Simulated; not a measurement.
# NiH: moment against volume, part 3 of 4

At what volume does NiH lose its moments? Methods of the runs shown: PAW.

DFT PBE; a Materials Project cell. Earlier steps stand in the parts before.

## 12. Volume scaled by 0.9, no spin polarisation, PAW

input.yaml

```yaml
crystal:
  lattice:
    - [0.0, 1.7752175695, 1.7752175695]
    - [1.7752175695, 0.0, 1.7752175695]
    - [1.7752175695, 1.7752175695, 0.0]
  atoms:
    - { symbol: Ni, position: [0.0, 0.0, 0.0] }
    - { symbol: H, position: [0.5, 0.5, 0.5] }
kpoints:
  mp_grid: { grid: [13, 13, 13] }
scf:
  occupations: { method: fermi_dirac, width: 0.05 }
  lower_state_search: "off"
hamiltonian:
  xc: pbe
  pseudopotentials: { kind: paw }
output:
  forces: true
  stress: true
  eigenvalues: true
```

The run is started by

```
> dft run input.yaml --threads 1 --pin off --max-ram 3072MiB --backend cpu --events-out ev --progress --plain --runs-dir out
```

The program printed, cut to the lines that bear on the results:

```text
[...]
Pseudopotentials: kind: paw
Pseudopotential: Ni, paw, valence charge 18, recommended cutoff 420 eV (normal)
Pseudopotential: H, paw, valence charge 1, recommended cutoff 420 eV (normal)
Functional definition: PBE
[...]
Crystal: 2 atoms, lattice volume = 11.189 Å³
Basis set: ecut = 420 eV, 229 PW (Γ), exchange–correlation on 36×36×36 points (8 copies of the dense FFT grid, shifted against one another)
[...]
  atom   2  H      0.00000000    -0.00000000    -0.00000000
[...]
--- Stress (GPa, compression-positive) ---
       38.798023       0.000000      -0.000000
       -0.000000      38.798023       0.000000
       -0.000000      -0.000000      38.798023
  P = ⅓ Tr σ = 38.7980 GPa (387.980 kbar)
--- Band table (eV; the first three rows and the last of 84) ---
  k-point 0: bands = ["-83.4409", "-43.7548", "-43.7548", "-43.7548", "6.2478", "17.4533", "17.4533", "17.4533", "18.4846", "18.4846", "35.9743", "41.7232", "42.4322", "42.4322"]
[...]
```

It took 0.95 s on 1 thread of Arm Neoverse V2, shared host; peak memory 0.26 GiB.

Read from it: pressure 38.80 GPa; no gap.

## 13. Volume scaled by 0.95, PAW

input.yaml

```yaml
crystal:
  lattice:
    - [0.0, 1.8075013047, 1.8075013047]
    - [1.8075013047, 0.0, 1.8075013047]
    - [1.8075013047, 1.8075013047, 0.0]
  atoms:
    - { symbol: Ni, position: [0.0, 0.0, 0.0], spin: 1.5 }
    - { symbol: H, position: [0.5, 0.5, 0.5] }
magnetization:
  spin_polarized: true
kpoints:
  mp_grid: { grid: [13, 13, 13] }
scf:
  occupations: { method: fermi_dirac, width: 0.05 }
  lower_state_search: "off"
hamiltonian:
  xc: pbe
  pseudopotentials: { kind: paw }
output:
  forces: true
  stress: true
  eigenvalues: true
  populations: true
```

The run is started by

```
> dft run input.yaml --threads 1 --pin off --max-ram 3072MiB --backend cpu --events-out ev --progress --plain --runs-dir out
```

The program printed, cut to the lines that bear on the results:

```text
[...]
Pseudopotentials: kind: paw
Pseudopotential: Ni, paw, valence charge 18, recommended cutoff 420 eV (normal)
Pseudopotential: H, paw, valence charge 1, recommended cutoff 420 eV (normal)
Functional definition: PBE
[...]
Crystal: 2 atoms, lattice volume = 11.810 Å³
Basis set: ecut = 420 eV, 259 PW (Γ), exchange–correlation on 36×36×36 points (8 copies of the dense FFT grid, shifted against one another)
Bands: 15, of which v1, the nominal top of the filled ones, is band 10 counted from 1 (9 counted from 0)
Symmetry: 48 space group operations
[...]
WARN: the starting moments were not kept: the SCF closed with an absolute magnetisation of 4.7e-7 μB, where they sum to 1.5 μB in size (1 site). That is at most 0.1 of that sum. Measured as dr2_m measures the in/out step, that magnetisation stands 1.3e-13 eV from none, at or under the [...]
--- Stress (GPa, compression-positive) ---
       21.296234      -0.000000       0.000000
       -0.000000      21.296234      -0.000000
        0.000000      -0.000000      21.296234
  P = ⅓ Tr σ = 21.2962 GPa (212.962 kbar)
--- Band table (eV; the first three rows and the last of 168) ---
  k-point 0 ↑: bands = ["-84.6078", "-44.9396", "-44.9396", "-44.9396", "5.5042", "16.3471", "16.3471", "16.3471", "17.2930", "17.2930", "34.0271", "40.0757", "40.4945", "40.4945", "40.4945"]
[...]
--- Löwdin populations: 2 sites ---
  site symbol       q [e]    m [muB]
     0     Ni     17.6118    -0.0000
     1      H      1.1908     0.0000
  spilling = 0.010391 (of n_electrons = 19.000000)
```

It took 3.9 s on 1 thread of Arm Neoverse V2, shared host; peak memory 0.27 GiB.

Result: total moment 0.00 μB; site moments Ni1 0.00, H2 0.00 μB; pressure 21.30 GPa; no gap.

## 14. Volume scaled by 0.95, no spin polarisation, PAW

input.yaml: that of step 13 with these lines changed.

```diff
@@ -6,6 +6,4 @@
   atoms:
-    - { symbol: Ni, position: [0.0, 0.0, 0.0], spin: 1.5 }
+    - { symbol: Ni, position: [0.0, 0.0, 0.0] }
     - { symbol: H, position: [0.5, 0.5, 0.5] }
-magnetization:
-  spin_polarized: true
 kpoints:
@@ -22,2 +20,5 @@
   eigenvalues: true
-  populations: true
+  write_density: true
+  write_potential: true
+  elf: true
+  volumetric_format: npy
```

The run is started by

```
> dft run input.yaml --threads 1 --pin off --max-ram 3072MiB --backend cpu --events-out ev --progress --plain --runs-dir out
```

The program printed, cut to the lines that bear on the results:

```text
[...]
Pseudopotentials: kind: paw
Pseudopotential: Ni, paw, valence charge 18, recommended cutoff 420 eV (normal)
Pseudopotential: H, paw, valence charge 1, recommended cutoff 420 eV (normal)
Functional definition: PBE
[...]
Crystal: 2 atoms, lattice volume = 11.810 Å³
Basis set: ecut = 420 eV, 259 PW (Γ), exchange–correlation on 36×36×36 points (8 copies of the dense FFT grid, shifted against one another)
[...]
  atom   2  H      0.00000000    -0.00000000     0.00000000
[...]
--- Stress (GPa, compression-positive) ---
       21.295822       0.000000       0.000000
        0.000000      21.295822      -0.000000
       -0.000000      -0.000000      21.295822
  P = ⅓ Tr σ = 21.2958 GPa (212.958 kbar)
--- Band table (eV; the first three rows and the last of 84) ---
  k-point 0: bands = ["-84.6077", "-44.9395", "-44.9395", "-44.9395", "5.5042", "16.3472", "16.3472", "16.3472", "17.2930", "17.2930", "34.0271", "40.0757", "40.4945", "40.4945"]
[...]
```

It took 1.3 s on 1 thread of Arm Neoverse V2, shared host; peak memory 0.27 GiB.

Read from it: pressure 21.30 GPa; no gap.

The fields are shown in the conventional cell of this run's space group, carried over from its grid by interpolation.

Density in a lattice plane of the grid's cell (edges 3.62 and 3.62 Å, at 0.000 of the third edge), which holds Ni and H.

Ten even steps from '0' (0.32 e/Å³) to '9' (60.81 e/Å³):
```
753100000000000000000135
321000000000000000000012
100000000000000000000000
000000000000000000000000
000000000000000000000000
000000000000000000000000
000000000000100000000000
000000000012321000000000
000000000135753100000000
000000000147974100000000
000000000135753100000000
000000000012321000000000
000000000000100000000000
000000000000000000000000
000000000000000000000000
000000000000000000000000
100000000000000000000000
321000000000000000000012
753100000000000000000135
974100000000000000000147
```
Columns run along the first of these edges and rows up along the second, over one cell in 24 and 20 even steps from the bottom left corner. Atoms in the plane (fractional): Ni at (0.00, 0.00), Ni at (0.50, 0.50), H at (0.00, 0.50), H at (0.50, 0.00).

ELF in the same plane.

Values, 12 rows by 12 columns:
```
0.53 0.42 0.25 0.18 0.38 0.76 0.89 0.76 0.38 0.18 0.25 0.42
0.29 0.25 0.19 0.19 0.30 0.38 0.42 0.38 0.30 0.19 0.19 0.25
0.19 0.18 0.19 0.21 0.19 0.18 0.19 0.18 0.19 0.21 0.19 0.18
0.42 0.38 0.30 0.19 0.19 0.25 0.29 0.25 0.19 0.19 0.30 0.38
0.89 0.76 0.38 0.18 0.25 0.42 0.53 0.42 0.25 0.18 0.38 0.76
0.97 0.89 0.42 0.19 0.29 0.53 0.73 0.53 0.29 0.19 0.42 0.89
0.89 0.76 0.38 0.18 0.25 0.42 0.53 0.42 0.25 0.18 0.38 0.76
0.42 0.38 0.30 0.19 0.19 0.25 0.29 0.25 0.19 0.19 0.30 0.38
0.19 0.18 0.19 0.21 0.19 0.18 0.19 0.18 0.19 0.21 0.19 0.18
0.29 0.25 0.19 0.19 0.30 0.38 0.42 0.38 0.30 0.19 0.19 0.25
0.53 0.42 0.25 0.18 0.38 0.76 0.89 0.76 0.38 0.18 0.25 0.42
0.73 0.53 0.29 0.19 0.42 0.89 0.97 0.89 0.42 0.19 0.29 0.53
```
Columns run along the first of these edges and rows up along the second, over one cell in 12 and 12 even steps from the bottom left corner. Atoms in the plane (fractional): Ni at (0.00, 0.00), Ni at (0.50, 0.50), H at (0.00, 0.50), H at (0.50, 0.00).

Both are smooth fields of the valence electrons: close to the nuclei they are not physical.

Outside the cores ELF peaks at 0.97 at H.

## 15. Volume scaled by 1.05, PAW

input.yaml

```yaml
crystal:
  lattice:
    - [0.0, 1.8688187555, 1.8688187555]
    - [1.8688187555, 0.0, 1.8688187555]
    - [1.8688187555, 1.8688187555, 0.0]
  atoms:
    - { symbol: Ni, position: [0.0, 0.0, 0.0], spin: 1.5 }
    - { symbol: H, position: [0.5, 0.5, 0.5] }
magnetization:
  spin_polarized: true
kpoints:
  mp_grid: { grid: [13, 13, 13] }
scf:
  occupations: { method: fermi_dirac, width: 0.05 }
  lower_state_search: "off"
hamiltonian:
  xc: pbe
  pseudopotentials: { kind: paw }
output:
  forces: true
  stress: true
  eigenvalues: true
  populations: true
```

The run is started by

```
> dft run input.yaml --threads 1 --pin off --max-ram 3072MiB --backend cpu --events-out ev --progress --plain --runs-dir out
```

The program printed, cut to the lines that bear on the results:

```text
[...]
Pseudopotentials: kind: paw
Pseudopotential: Ni, paw, valence charge 18, recommended cutoff 420 eV (normal)
Pseudopotential: H, paw, valence charge 1, recommended cutoff 420 eV (normal)
Functional definition: PBE
[...]
Crystal: 2 atoms, lattice volume = 13.054 Å³
Basis set: ecut = 420 eV, 259 PW (Γ), exchange–correlation on 36×36×36 points (8 copies of the dense FFT grid, shifted against one another)
Bands: 15, of which v1, the nominal top of the filled ones, is band 10 counted from 1 (9 counted from 0)
Symmetry: 48 space group operations
[...]
WARN: the starting moments were not kept: the SCF closed with an absolute magnetisation of 2.2e-6 μB, where they sum to 1.5 μB in size (1 site). That is at most 0.1 of that sum. Measured as dr2_m measures the in/out step, that magnetisation stands 1.0e-11 eV from none, at or under the [...]
--- Stress (GPa, compression-positive) ---
       -2.236440       0.000000      -0.000000
        0.000000      -2.236440      -0.000000
        0.000000      -0.000000      -2.236440
  P = ⅓ Tr σ = -2.2364 GPa (-22.364 kbar)
--- Band table (eV; the first three rows and the last of 168) ---
  k-point 0 ↑: bands = ["-86.6131", "-46.9702", "-46.9702", "-46.9702", "4.2530", "14.4407", "14.4407", "14.4407", "15.2458", "15.2458", "30.6379", "37.1179", "37.1179", "37.1179", "37.1873"]
[...]
--- Löwdin populations: 2 sites ---
  site symbol       q [e]    m [muB]
     0     Ni     17.6030    -0.0000
     1      H      1.2029     0.0000
  spilling = 0.010217 (of n_electrons = 19.000000)
```

It took 3.9 s on 1 thread of Arm Neoverse V2, shared host; peak memory 0.27 GiB.

Read from it: total moment 0.00 μB; site moments Ni1 0.00, H2 0.00 μB; pressure -2.24 GPa; no gap.

## 16. Volume scaled by 1.05, no spin polarisation, PAW

input.yaml: that of step 15 with these lines changed.

```diff
@@ -6,6 +6,4 @@
   atoms:
-    - { symbol: Ni, position: [0.0, 0.0, 0.0], spin: 1.5 }
+    - { symbol: Ni, position: [0.0, 0.0, 0.0] }
     - { symbol: H, position: [0.5, 0.5, 0.5] }
-magnetization:
-  spin_polarized: true
 kpoints:
@@ -22,2 +20 @@
   eigenvalues: true
-  populations: true
```

The run is started by

```
> dft run input.yaml --threads 1 --pin off --max-ram 3072MiB --backend cpu --events-out ev --progress --plain --runs-dir out
```

The program printed, cut to the lines that bear on the results:

```text
[...]
Pseudopotentials: kind: paw
Pseudopotential: Ni, paw, valence charge 18, recommended cutoff 420 eV (normal)
Pseudopotential: H, paw, valence charge 1, recommended cutoff 420 eV (normal)
Functional definition: PBE
[...]
Crystal: 2 atoms, lattice volume = 13.054 Å³
Basis set: ecut = 420 eV, 259 PW (Γ), exchange–correlation on 36×36×36 points (8 copies of the dense FFT grid, shifted against one another)
[...]
  atom   2  H      0.00000000    -0.00000000    -0.00000000
[...]
--- Stress (GPa, compression-positive) ---
       -2.236688       0.000000       0.000000
        0.000000      -2.236688       0.000000
       -0.000000       0.000000      -2.236688
  P = ⅓ Tr σ = -2.2367 GPa (-22.367 kbar)
--- Band table (eV; the first three rows and the last of 84) ---
  k-point 0: bands = ["-86.6131", "-46.9702", "-46.9702", "-46.9702", "4.2530", "14.4407", "14.4407", "14.4407", "15.2458", "15.2458", "30.6379", "37.1179", "37.1179", "37.1179"]
[...]
```

Run time: 0.99 s. Hardware: 1 thread of Arm Neoverse V2, shared host; peak memory 0.26 GiB.

Read from it: pressure -2.24 GPa; no gap.

## 17. Volume scaled by 1.1, PAW

input.yaml

```yaml
crystal:
  lattice:
    - [0.0, 1.8980237658, 1.8980237658]
    - [1.8980237658, 0.0, 1.8980237658]
    - [1.8980237658, 1.8980237658, 0.0]
  atoms:
    - { symbol: Ni, position: [0.0, 0.0, 0.0], spin: 1.5 }
    - { symbol: H, position: [0.5, 0.5, 0.5] }
magnetization:
  spin_polarized: true
kpoints:
  mp_grid: { grid: [13, 13, 13] }
scf:
  occupations: { method: fermi_dirac, width: 0.05 }
  lower_state_search: "off"
hamiltonian:
  xc: pbe
  pseudopotentials: { kind: paw }
output:
  forces: true
  stress: true
  eigenvalues: true
  populations: true
```

The run is started by

```
> dft run input.yaml --threads 1 --pin off --max-ram 3072MiB --backend cpu --events-out ev --progress --plain --runs-dir out
```

The program printed, cut to the lines that bear on the results:

```text
[...]
Pseudopotentials: kind: paw
Pseudopotential: Ni, paw, valence charge 18, recommended cutoff 420 eV (normal)
Pseudopotential: H, paw, valence charge 1, recommended cutoff 420 eV (normal)
Functional definition: PBE
[...]
Crystal: 2 atoms, lattice volume = 13.675 Å³
Basis set: ecut = 420 eV, 283 PW (Γ), exchange–correlation on 36×36×36 points (8 copies of the dense FFT grid, shifted against one another)
Bands: 15, of which v1, the nominal top of the filled ones, is band 10 counted from 1 (9 counted from 0)
Symmetry: 48 space group operations
[...]
WARN: the starting moments were not kept: the SCF closed with an absolute magnetisation of 2.4e-6 μB, where they sum to 1.5 μB in size (1 site). That is at most 0.1 of that sum. Measured as dr2_m measures the in/out step, that magnetisation stands 1.3e-11 eV from none, at or under the [...]
--- Stress (GPa, compression-positive) ---
      -10.047649       0.000000      -0.000000
       -0.000000     -10.047649       0.000000
        0.000000      -0.000000     -10.047649
  P = ⅓ Tr σ = -10.0476 GPa (-100.476 kbar)
--- Band table (eV; the first three rows and the last of 168) ---
  k-point 0 ↑: bands = ["-87.4833", "-47.8496", "-47.8496", "-47.8496", "3.7220", "13.6114", "13.6114", "13.6114", "14.3578", "14.3578", "29.1460", "35.6168", "35.6168", "35.6168", "35.9123"]
[...]
--- Löwdin populations: 2 sites ---
  site symbol       q [e]    m [muB]
     0     Ni     17.5992    -0.0000
     1      H      1.2083     0.0000
  spilling = 0.010130 (of n_electrons = 19.000000)
```

Run time: 4.6 s. Hardware: 1 thread of Arm Neoverse V2, shared host; peak memory 0.27 GiB.

In short: total moment 0.00 μB; site moments Ni1 0.00, H2 0.00 μB; pressure -10.05 GPa; no gap.

## 18. Volume scaled by 1.1, no spin polarisation, PAW

input.yaml: that of step 17 with these lines changed.

```diff
@@ -6,6 +6,4 @@
   atoms:
-    - { symbol: Ni, position: [0.0, 0.0, 0.0], spin: 1.5 }
+    - { symbol: Ni, position: [0.0, 0.0, 0.0] }
     - { symbol: H, position: [0.5, 0.5, 0.5] }
-magnetization:
-  spin_polarized: true
 kpoints:
@@ -22,2 +20 @@
   eigenvalues: true
-  populations: true
```

The run is started by

```
> dft run input.yaml --threads 1 --pin off --max-ram 3072MiB --backend cpu --events-out ev --progress --plain --runs-dir out
```

The program printed, cut to the lines that bear on the results:

```text
[...]
Pseudopotentials: kind: paw
Pseudopotential: Ni, paw, valence charge 18, recommended cutoff 420 eV (normal)
Pseudopotential: H, paw, valence charge 1, recommended cutoff 420 eV (normal)
Functional definition: PBE
[...]
Crystal: 2 atoms, lattice volume = 13.675 Å³
Basis set: ecut = 420 eV, 283 PW (Γ), exchange–correlation on 36×36×36 points (8 copies of the dense FFT grid, shifted against one another)
[...]
  atom   2  H      0.00000000    -0.00000000    -0.00000000
[...]
--- Stress (GPa, compression-positive) ---
      -10.047574      -0.000000       0.000000
        0.000000     -10.047574      -0.000000
       -0.000000       0.000000     -10.047574
  P = ⅓ Tr σ = -10.0476 GPa (-100.476 kbar)
--- Band table (eV; the first three rows and the last of 84) ---
  k-point 0: bands = ["-87.4833", "-47.8496", "-47.8496", "-47.8496", "3.7220", "13.6114", "13.6114", "13.6114", "14.3578", "14.3578", "29.1460", "35.6168", "35.6168", "35.6168"]
[...]
```

Run time: 1 s. Hardware: 1 thread of Arm Neoverse V2, shared host; peak memory 0.26 GiB.

Read from it: pressure -10.05 GPa; no gap.

## 19. Volume scaled by 1.1, start moments a quarter as large, PAW

input.yaml: that of step 18 with these lines changed.

```diff
@@ -6,4 +6,6 @@
   atoms:
-    - { symbol: Ni, position: [0.0, 0.0, 0.0] }
+    - { symbol: Ni, position: [0.0, 0.0, 0.0], spin: 0.375 }
     - { symbol: H, position: [0.5, 0.5, 0.5] }
+magnetization:
+  spin_polarized: true
 kpoints:
```

The run is started by

```
> dft run input.yaml --threads 1 --pin off --max-ram 3072MiB --backend cpu --events-out ev --progress --plain --runs-dir out
```

The program printed, cut to the lines that bear on the results:

```text
[...]
Pseudopotentials: kind: paw
Pseudopotential: Ni, paw, valence charge 18, recommended cutoff 420 eV (normal)
Pseudopotential: H, paw, valence charge 1, recommended cutoff 420 eV (normal)
Functional definition: PBE
[...]
Crystal: 2 atoms, lattice volume = 13.675 Å³
Basis set: ecut = 420 eV, 283 PW (Γ), exchange–correlation on 36×36×36 points (8 copies of the dense FFT grid, shifted against one another)
Bands: 14, of which v1, the nominal top of the filled ones, is band 10 counted from 1 (9 counted from 0)
Symmetry: 48 space group operations
[...]
WARN: the starting moments were not kept: the SCF closed with an absolute magnetisation of 7.8e-7 μB, where they sum to 0.375 μB in size (1 site). That is at most 0.1 of that sum. Measured as dr2_m measures the in/out step, that magnetisation stands 4.1e-13 eV from none, at or under the [...]
Fermi energy:    15.414669 eV
[...]
--- Forces (eV/Å), atoms counted from 1 ---
  atom   1  Ni    -0.00000000     0.00000000    -0.00000000
  atom   2  H      0.00000000    -0.00000000    -0.00000000
[...]
--- Stress (GPa, compression-positive) ---
      -10.047673      -0.000000       0.000000
        0.000000     -10.047673      -0.000000
       -0.000000       0.000000     -10.047673
  P = ⅓ Tr σ = -10.0477 GPa (-100.477 kbar)
--- Band table (eV; the first three rows and the last of 168) ---
  k-point 0 ↑: bands = ["-87.4833", "-47.8496", "-47.8496", "-47.8496", "3.7220", "13.6114", "13.6114", "13.6114", "14.3578", "14.3578", "29.1460", "35.6168", "35.6168", "35.6168"]
[...]
```

Run time: 3.4 s. Hardware: 1 thread of Arm Neoverse V2, shared host; peak memory 0.27 GiB.

In short: total moment 0.00 μB; site moments Ni1 0.00, H2 0.00 μB; pressure -10.05 GPa; no gap.

(Continued in part 4 of 4.)
